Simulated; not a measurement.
Set up this calculation, as the native input.

| Property | Result |
| --- | --- |
| Task | band structure |
| Functional | LDA |
| Potentials or basis | built-in PAW |
| Cutoff | 420 eV (not typed: the program's choice for these potentials) |
| k mesh | 10 × 10 × 10 |
| Occupations | fermi-dirac, width 0.05 eV |
| Spin | no spin polarisation |
| Path | [["G", "X", "L", "T", "W", "R", "X1", "Z", "G", "Y", "S", "W"], ["L1", "Y"], ["Y1", "Z"]] |
| Points for each segment of the path | 14 |

GaAs:

```
As Ga
1.0
    -2.47805    2.63170    1.48483
     2.47805   -2.63170    1.48483
     2.47805    2.63170   -1.48483
As Ga
1 1
Direct
  0.95242 0.95242 0.00000
  0.60206 0.10206 0.50000
```

Measurements of this composition are mostly on another form, of space group No. 216.

One way to write it, as run:

input.yaml

```yaml
crystal:
  lattice:
    - [-2.47805, 2.631704, 1.484833]
    - [2.47805, -2.631704, 1.484833]
    - [2.47805, 2.631704, -1.484833]
  atoms:
    - { symbol: As, position: [0.952416, 0.952416, 0.0] }
    - { symbol: Ga, position: [0.602063, 0.102063, 0.5] }
hamiltonian:
  xc: lda
  pseudopotentials: { kind: paw }
kpoints:
  mp_grid: { grid: [10, 10, 10] }
  band_path:
    path:
      - [[0.0, 0.0, 0.0], [0.3295831545, 0.3295831545, -0.3295831545], [0.3012425056, 0.3579238034, -0.3012425056], [0.0, 0.5, 0.0], [0.25, 0.25, 0.25], [0.5, 0.0, 0.0], [0.6704168455, -0.3295831545, 0.3295831545], [0.5, -0.5, 0.5], [0.0, 0.0, 0.0], [-0.4716593511, 0.4716593511, 0.4716593511], [0.0, 0.0, 0.5], [0.25, 0.25, 0.25]]
      - [[-0.3012425056, 0.6420761966, 0.3012425056], [-0.4716593511, 0.4716593511, 0.4716593511]]
      - [[0.4716593511, -0.4716593511, 0.5283406489], [0.5, -0.5, 0.5]]
    npoints: 14
scf:
  occupations: { method: fermi_dirac, width: 0.05 }
  n_extra_bands: 6
output:
  forces: true
  stress: true
  eigenvalues: true
  fatbands: true
  write_density: true
  write_potential: true
  elf: true
  volumetric_format: npy
```

Potentials or basis: built-in PAW.

Launch:

```sh
$ dft run input.yaml --threads 2 --pin off --max-ram 5632MiB --backend cpu --events-out ev --progress --plain --runs-dir out
```

Results of the run:

```
Pressure               : -5.6 GPa
Largest force          : 0.029 eV/Å
Band gap on the k mesh : none (metal or under the smearing width)
```

Caveat: the PAW data sets come from PBE, with cores solved anew for the run's functional, which leaves a small shift of forces and pressure.

It took 16 s on 2 threads of Arm Neoverse V1, with other jobs on the host, peak memory 0.43 GiB.
